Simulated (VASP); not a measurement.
YSi:

```xyz
4
Lattice="2.1178 -5.2280 0.0000 2.1178 5.2280 0.0000 0.0000 0.0000 3.8037" Properties=species:S:1:pos:R:3 pbc="T T T"
Y     2.1178    3.7580    0.9509
Y     2.1178   -3.7580    2.8528
Si    2.1178    0.7968    0.9509
Si    2.1178   -0.7968    2.8528
```

The cell is a database's computed one.

Base run:

* Program: VASP 6.6.1
* Functional: r2SCAN
* Potentials or basis: VASP PAW PBE potentials, release 64 (Y_sv, Si)
* Cutoff: 520 eV
* k mesh: 10 × 10 × 10
* Occupations: methfessel-paxton, width 0.1 eV
* Spin: no spin polarisation

Its results: pressure 3.0 GPa; largest force 0.073 eV/Å.

Task: The run is repeated on the same cell with these changes: functional from r2SCAN to PBEsol. What comes out?

Result: Pressure 0.0 GPa; largest force 0.004 eV/Å.

Caveats: the PAW data sets were made with another functional, which shifts forces and pressure a little.

Time and hardware: of two timed runs behind this (inputs of 4 atoms), the shorter needed 2.7 min of wall time and the longer 11 min, on 4 MPI ranks of Intel Xeon Platinum 8559C (Emerald Rapids). The hosts were shared with other jobs.
